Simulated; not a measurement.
# SrO (P6_3/mmc): further runs

Runs on SrO. Level: LDA. Tasks: single point, equation of state.

Everything below comes from runs of the program. Logs are shortened: lines on timing, memory, paths and dates and some standing lists are left out, and cuts for length are marked.

## (1) The crystal as given

Symmetry: P6_3/mmc, No. 194, hexagonal system. Conventional cell: a = 3.553 Å, b = 3.553 Å, c = 6.217 Å, α = 90.00°, β = 90.00°, γ = 120.00°. Around Sr (site symmetry -6m2) lie 6 O at 2.57 Å. O (site symmetry -3m) has 6 Sr at 2.57 Å as nearest neighbours.

Measurements of this composition are mostly on another form, of space group No. 225.

## (2) Single point, LDA, 15.98 Å³/atom (volume scaled by 0.94)

The input, input.yaml:

```yaml
crystal:
  lattice:
    - [3.4807516534, 0.0, 0.0]
    - [-1.7403758267, 3.0144193562, 0.0]
    - [0.0, 0.0, 6.0903846125]
  atoms:
    - { symbol: Sr, position: [0.6666666667, 0.3333333333, 0.75] }
    - { symbol: Sr, position: [0.3333333333, 0.6666666667, 0.25] }
    - { symbol: O, position: [0.0, 0.0, 0.5] }
    - { symbol: O, position: [0.0, 0.0, 0.0] }
kpoints:
  mp_grid: { grid: [9, 9, 5] }
scf:
  occupations: { method: fermi_dirac, width: 0.05 }
hamiltonian:
  xc: lda
  pseudopotentials: { kind: all_electron, lapw: { basis_error: 0.002 } }
output:
  forces: true
  stress: true
  eigenvalues: true
```

Potentials or basis: all-electron LAPW, scalar-relativistic.

Command:

```
> dft run input.yaml --threads 2 --pin off --max-ram 6144MiB --backend cpu --events-out ev --progress --plain --runs-dir out
```

What it wrote:

```text
Warning: RAYON_NUM_THREADS=2 ignored (pool sized by the plan → 2); use --threads N
LAPW: plane waves up to 7.364 Å⁻¹, error target 2.0e-3 eV per atom; small_component_spin mean_spin; O in spheres of 1.215 Å, 6 of its electrons in bands, Dirac shells []; Sr in spheres of 1.307 Å, 28 of its electrons in bands, Dirac shells [] (how accurate: hamiltonian.pseudopotentials.lapw.basis_error, Limitations)
Engine: dft, x86_64-unknown-linux-gnu
Pseudopotentials: kind: all_electron
Pseudopotential: Sr, LAPW, valence charge 28, lapw/all_electron/scalar/gaussian/Sr, Koelling and Harmon's equation, gaussian nucleus
Pseudopotential: O, LAPW, valence charge 6, lapw/all_electron/scalar/gaussian/O, Koelling and Harmon's equation, gaussian nucleus
Functional definition: SPW92
  exchange = slater_x
  correlation = pw_c
Crystal: 4 atoms, lattice volume = 63.903 Å³
Basis set: ecut = 206.63593274525326 eV, 405 PW (Γ), exchange–correlation at level 2
Bands: 41, of which v1, the nominal top of the filled ones, is band 34 counted from 1 (33 counted from 0)
Symmetry: 24 space group operations
Space group: P63/mmc (ITA 194), of the structure as read, at distance tolerance 4.0e-5 Å
k-points: 36 of 405
Non-local potential: Sr, projectors of the file, none
Non-local potential: O, projectors of the file, none
Initial density: superposition of atomic densities (chi_scale 0.1, normalization cell, long waves kept (reshape's long-wave potential 0.00 eV rms))
Initial wavefunctions: plane waves of lowest kinetic energy (no species holds an atomic orbital)
Functional: x = slater, c = lda
iter 1 solved again at ethr=8.31e-3 eV; its pass at ethr=1.00e-1 eV (dr2=5.65e0 eV) is discarded
SCF iter   1: F=—  HF=-176921.827626 eV  |F-HF|=—  |Δ(HF+E_count)|=         —  Δρ=7.45e-2  dr2=5.65e0  ethr=8.31e-3  ⟨swp⟩=2.0  Hψ=9166  notcnv=0
preconditioner: auto → Resta (q_TF=auto, 2.757 Å⁻¹)  ε∞=3.1  [insulator: Δε(μ)=6.329 eV  Ē_g=17.105 eV  σ=0.050 eV  W_gap=1.00  n_scr=22 (ndim 8)  ℏωp=24.6 eV  f_vac=0.000  D(μ)=0.00/eV (n_scr^D=0)  ε∞_Penn≈3.1]
iter 2 solved again at ethr=2.20e-4 eV; its pass at ethr=8.31e-3 eV (dr2=1.50e-1 eV) is discarded
SCF iter   2: F=—  HF=-176918.756984 eV  |F-HF|=—  |Δ(HF+E_count)|=    3.07e0  Δρ=1.72e-2  dr2=1.50e-1  ethr=2.20e-4  ⟨swp⟩=2.1  Hψ=7632  notcnv=0  defer=1
SCF iter   3: F=—  HF=-176917.576127 eV  |F-HF|=—  |Δ(HF+E_count)|=    1.18e0  Δρ=2.50e-2  dr2=7.15e-1  ethr=2.20e-4  ⟨swp⟩=3.0  Hψ=4941  notcnv=0
SCF iter   4: F=—  HF=-176917.478303 eV  |F-HF|=—  |Δ(HF+E_count)|=         —  Δρ=1.16e-2  dr2=1.12e-1  ethr=2.20e-4  ⟨swp⟩=3.0  Hψ=4911  notcnv=0
the basis was enlarged: its passes take 142.2 KiB over the memory plan, 2 of 2 planned eigensolver slots
SCF iter   5: F=—  HF=-176917.376459 eV  |F-HF|=—  |Δ(HF+E_count)|=   1.02e-1  Δρ=2.08e-3  dr2=2.28e-3  ethr=1.65e-4  ⟨swp⟩=2.4  Hψ=4231  notcnv=0
SCF iter   6: F=—  HF=-176917.368469 eV  |F-HF|=—  |Δ(HF+E_count)|=   7.99e-3  Δρ=1.09e-3  dr2=1.46e-3  ethr=3.36e-6  ⟨swp⟩=3.0  Hψ=4467  notcnv=0
SCF iter   7: F=—  HF=-176917.368092 eV  |F-HF|=—  |Δ(HF+E_count)|=   3.77e-4  Δρ=5.82e-4  dr2=4.05e-4  ethr=2.15e-6  ⟨swp⟩=2.0  Hψ=4248  notcnv=0
SCF iter   8: F=—  HF=-176917.367947 eV  |F-HF|=—  |Δ(HF+E_count)|=   1.45e-4  Δρ=1.02e-4  dr2=1.28e-5  ethr=5.95e-7  ⟨swp⟩=2.0  Hψ=4248  notcnv=0
SCF iter   9: F=—  HF=-176917.367943 eV  |F-HF|=—  |Δ(HF+E_count)|=   4.16e-6  Δρ=1.86e-5  dr2=4.05e-7  ethr=1.88e-8  ⟨swp⟩=2.0  Hψ=4248  notcnv=0
SCF iter  10: F=-176917.367943 eV  HF=-176917.367943 eV  |F-HF|=6.40e-10  |Δ(HF+E_count)|=   1.82e-7  Δρ=9.20e-7  dr2=8.04e-10  ethr=5.96e-10  ⟨swp⟩=2.1  Hψ=4253  notcnv=0
SCF 1 converged in 10 iterations: F = -176917.367943 eV  dr2 = 8.04e-10
SCF converged after 10 iterations
Free energy (F): -176917.367943 eV
Harris-Foulkes:  -176917.367943 eV  (|F-HF|=6.40e-10)
Internal energy: -176917.367943 eV  (E = F + TS)
E sigma→0 (E₀):  -176917.367943 eV
Fermi energy:    11.839830 eV
--- Per-component energies (eV) ---
  E_band       = -6318.099659
  E_kinetic    = 181973.969842
  E_xc         = -5970.088929
  E_electrostatic = -352921.248855  (all electrons and nuclei)
  E_smearing   = -0.000000  (= −TS)
  E_closure    = 0.000000  (closes the sum)
  E_atoms      = -176890.812303  (free atoms, spherical and without spin; not in F)
  Σ components = -176917.367943   (vs F -176917.367943, Δ=0.00e0)
  Basis errors (estimates in eV, not in F): energy 7.5e-4 per atom: plane waves 6.7e-4 (3.8e-4 summed), levels above the bands 1.4e-56, relativity 6.5e-9, radial functions 7.9e-5, core shells 5.6e-8; eigenvalues (radial functions only) 2.4e-5; not estimated: angular momenta, meshes, grids; target (lapw.basis_error) 2.0e-3; muffin-tin radii O 1.215 Å, Sr 1.307 Å
--- Forces (eV/Å), atoms counted from 1 ---
  atom   1  Sr     0.00000000    -0.00000000     0.00000000
  atom   2  Sr     0.00000000     0.00000000     0.00000000
  atom   3  O      0.00000000    -0.00000000     0.00000000
  atom   4  O     -0.00000000    -0.00000000     0.00000000
  max |Σ_I F_I| component: 5.55e-17 eV/Å
--- Stress (GPa, compression-positive) ---
       -0.224472       0.000000       0.000000
        0.000000      -0.224472       0.000000
        0.000000       0.000000      -0.232782
  P = ⅓ Tr σ = -0.2272 GPa (-2.272 kbar)
--- Band table (eV; the first three rows and the last of 36) ---
  k-point 0: bands = ["-313.3671", "-313.3671", "-236.4111", "-236.4111", "-236.4111", "-236.4111", "-236.3898", "-236.3898", "-108.9813", "-108.9813", "-108.9813", "-108.9813", "-108.9635", "-108.9635", "-108.9635", "-108.9635", "-108.9626", "-108.9626", "-22.1660", "-22.0180", "-6.7219", "-4.9704", "-3.7723", "-3.7723", "-3.7721", "-3.7104", "-3.7104", "-2.1142", "7.4312", "9.2501", "9.2501", "9.4927", "9.4927", "10.3790", "13.6037", "15.3916", "15.4708", "16.6493", "16.6493", "17.9110", "17.9110"]
  k-point 1: bands = ["-313.3671", "-313.3671", "-236.4111", "-236.4111", "-236.4111", "-236.4111", "-236.3898", "-236.3898", "-108.9813", "-108.9813", "-108.9813", "-108.9813", "-108.9635", "-108.9635", "-108.9635", "-108.9635", "-108.9626", "-108.9626", "-22.1522", "-22.0325", "-6.6080", "-5.2744", "-3.7663", "-3.7663", "-3.7162", "-3.7162", "-3.4831", "-2.2259", "7.6411", "9.2622", "9.2622", "9.4574", "9.4574", "9.9472", "13.9970", "15.4123", "15.6617", "16.8521", "16.8521", "18.1674", "18.1674"]
  k-point 2: bands = ["-313.3671", "-313.3671", "-236.4111", "-236.4111", "-236.4111", "-236.4111", "-236.3898", "-236.3898", "-108.9813", "-108.9813", "-108.9813", "-108.9813", "-108.9635", "-108.9635", "-108.9635", "-108.9635", "-108.9626", "-108.9626", "-22.1157", "-22.0700", "-6.2845", "-5.8056", "-3.7508", "-3.7508", "-3.7316", "-3.7316", "-2.9855", "-2.5362", "8.2287", "9.0734", "9.3043", "9.3043", "9.3783", "9.3783", "14.8206", "15.3535", "16.1107", "17.0583", "17.3910", "17.3910", "18.0761"]
  k-point 35: bands = ["-313.3671", "-313.3671", "-236.4111", "-236.4111", "-236.4111", "-236.4111", "-236.3898", "-236.3898", "-108.9813", "-108.9813", "-108.9813", "-108.9813", "-108.9635", "-108.9635", "-108.9635", "-108.9635", "-108.9626", "-108.9626", "-21.9218", "-21.9218", "-6.2439", "-5.8195", "-4.7077", "-4.7077", "-3.9260", "-3.9260", "-3.3061", "-2.7997", "8.0673", "8.0673", "9.0519", "9.3216", "9.7002", "9.7002", "15.3869", "15.3869", "17.3455", "17.3455", "19.0111", "19.3435", "20.2523"]
```

Run time: 14 s. Hardware: 2 threads of Intel Xeon at 2.70GHz, shared host; peak memory 0.38 GiB.

What came out:

| Property | Result |
| --- | --- |
| Free energy | -176917.3679 eV |
| Pressure | -0.2 GPa |
| Band gap on the k mesh | 2.97 eV, indirect (least direct gap 3.22 eV) |

Caveat: an odd mesh through Γ misses points on the zone boundary, where band edges often lie.

## (3) Single point, LDA, 16.32 Å³/atom (volume scaled by 0.96)

input.yaml, as its differences from that of step 2:

```diff
@@ -2,5 +2,5 @@
   lattice:
-    - [3.4807516534, 0.0, 0.0]
-    - [-1.7403758267, 3.0144193562, 0.0]
-    - [0.0, 0.0, 6.0903846125]
+    - [3.5052647967, 0.0, 0.0]
+    - [-1.7526323983, 3.0356483609, 0.0]
+    - [0.0, 0.0, 6.1332760581]
   atoms:
```

Potentials or basis: all-electron LAPW, scalar-relativistic.

Command:

```
> dft run input.yaml --threads 2 --pin off --max-ram 6144MiB --backend cpu --events-out ev --progress --plain --runs-dir out
```

Wall time 13 s (2 threads of Intel Xeon at 2.70GHz, shared host); peak memory 0.38 GiB.

The run converged. Its results:

| Item | Value |
| --- | --- |
| Free energy | -176917.3573 eV |
| Pressure | -2.2 GPa |
| Band gap on the k mesh | 2.97 eV, indirect (least direct gap 3.10 eV) |

Caveat: an odd mesh through Γ misses points on the zone boundary, where band edges often lie.

## (4) Single point, LDA, 16.66 Å³/atom (volume scaled by 0.98)

input.yaml, as its differences from that of step 3:

```diff
@@ -2,5 +2,5 @@
   lattice:
-    - [3.5052647967, 0.0, 0.0]
-    - [-1.7526323983, 3.0356483609, 0.0]
-    - [0.0, 0.0, 6.1332760581]
+    - [3.5294398006, 0.0, 0.0]
+    - [-1.7647199003, 3.0565845284, 0.0]
+    - [0.0, 0.0, 6.1755758504]
   atoms:
```

Command:

```
> dft run input.yaml --threads 2 --pin off --max-ram 6144MiB --backend cpu --events-out ev --progress --plain --runs-dir out
```

It took 13 s on 2 threads of Intel Xeon at 2.70GHz, shared host; peak memory 0.38 GiB.

Results (log left out):

| Property | Result |
| --- | --- |
| Free energy | -176917.3306 eV |
| Pressure | -4.0 GPa |
| Band gap on the k mesh | 2.97 eV, indirect (least direct gap 2.98 eV) |

Caveat: an odd mesh through Γ misses points on the zone boundary, where band edges often lie.

## (5) Single point, LDA, 17.00 Å³/atom

input.yaml, as its differences from that of step 4:

```diff
@@ -2,5 +2,5 @@
   lattice:
-    - [3.5294398006, 0.0, 0.0]
-    - [-1.7647199003, 3.0565845284, 0.0]
-    - [0.0, 0.0, 6.1755758504]
+    - [3.5532880902, 0.0, 0.0]
+    - [-1.7766440451, 3.0772377531, 0.0]
+    - [0.0, 0.0, 6.21730398]
   atoms:
```

Command:

```
> dft run input.yaml --threads 2 --pin off --max-ram 6144MiB --backend cpu --events-out ev --progress --plain --runs-dir out
```

Run time: 13 s. Hardware: 2 threads of Intel Xeon at 2.70GHz, shared host; peak memory 0.38 GiB.

Results (log left out):

```yaml
Free_energy: -176917.2896 eV
Pressure: -5.6 GPa
Band_gap_on_the_k_mesh: 2.87 eV, direct
```

Caveat: an odd mesh through Γ misses points on the zone boundary, where band edges often lie.

## (6) Single point, LDA, 17.34 Å³/atom (volume scaled by 1.02)

input.yaml, as its differences from that of step 5:

```diff
@@ -2,5 +2,5 @@
   lattice:
-    - [3.5532880902, 0.0, 0.0]
-    - [-1.7766440451, 3.0772377531, 0.0]
-    - [0.0, 0.0, 6.21730398]
+    - [3.5768204852, 0.0, 0.0]
+    - [-1.7884102426, 3.097617405, 0.0]
+    - [0.0, 0.0, 6.2584793785]
   atoms:
```

Potentials or basis: all-electron LAPW, scalar-relativistic.

Command:

```
> dft run input.yaml --threads 2 --pin off --max-ram 6144MiB --backend cpu --events-out ev --progress --plain --runs-dir out
```

It took 10 s on 2 threads of Intel Xeon at 2.70GHz, shared host; peak memory 0.38 GiB.

Results (log left out):

```
Free energy            : -176917.2358 eV
Pressure               : -7.0 GPa
Band gap on the k mesh : 2.76 eV, direct
```

Caveat: an odd mesh through Γ misses points on the zone boundary, where band edges often lie.

## (7) Single point, LDA, 17.68 Å³/atom (volume scaled by 1.04)

input.yaml, as its differences from that of step 6:

```diff
@@ -2,5 +2,5 @@
   lattice:
-    - [3.5768204852, 0.0, 0.0]
-    - [-1.7884102426, 3.097617405, 0.0]
-    - [0.0, 0.0, 6.2584793785]
+    - [3.6000472431, 0.0, 0.0]
+    - [-1.8000236215, 3.1177323673, 0.0]
+    - [0.0, 0.0, 6.2991199937]
   atoms:
```

Command:

```
> dft run input.yaml --threads 2 --pin off --max-ram 6144MiB --backend cpu --events-out ev --progress --plain --runs-dir out
```

Run time: 12 s. Hardware: 2 threads of Intel Xeon at 2.70GHz, shared host; peak memory 0.38 GiB.

The run converged. Its results:

- Free energy: -176917.1706 eV
- Pressure: -8.3 GPa
- Band gap on the k mesh: 2.66 eV, direct

Caveat: an odd mesh through Γ misses points on the zone boundary, where band edges often lie.

## (8) Single point, LDA, 18.02 Å³/atom (volume scaled by 1.06)

input.yaml, as its differences from that of step 7:

```diff
@@ -2,5 +2,5 @@
   lattice:
-    - [3.6000472431, 0.0, 0.0]
-    - [-1.8000236215, 3.1177323673, 0.0]
-    - [0.0, 0.0, 6.2991199937]
+    - [3.6229780985, 0.0, 0.0]
+    - [-1.8114890493, 3.1375910707, 0.0]
+    - [0.0, 0.0, 6.3392428589]
   atoms:
```

Command:

```
> dft run input.yaml --threads 2 --pin off --max-ram 6144MiB --backend cpu --events-out ev --progress --plain --runs-dir out
```

It took 10 s on 2 threads of Intel Xeon at 2.70GHz, shared host; peak memory 0.38 GiB.

Results (log left out):

```
Free energy            : -176917.0952 eV
Pressure               : -9.4 GPa
Band gap on the k mesh : 2.56 eV, direct
```

Caveat: an odd mesh through Γ misses points on the zone boundary, where band edges often lie.

## (9) Equation of state, LDA

Potentials or basis: all-electron LAPW, scalar-relativistic.

No new run: the results of the series are fitted here.

Results:

| Quantity | Value |
| --- | --- |
| Equilibrium volume | 15.94 Å³/atom (rough: see the caveat) |
| Bulk modulus at fixed shape and positions | 101 GPa (rough) |

Energy against volume, from the lowest point:
```csv
volume (Å³/atom),energy (meV/atom)
15.976,0.00
16.316,2.65
16.656,9.32
16.995,19.58
17.335,33.04
17.675,49.34
18.015,68.18
```

Caveat: the minimum lies near or beyond the end of the volumes run; the cell was scaled at fixed shape and fractional positions, which overstates the stiffness of a crystal with free parameters, most of all of layers and chains.
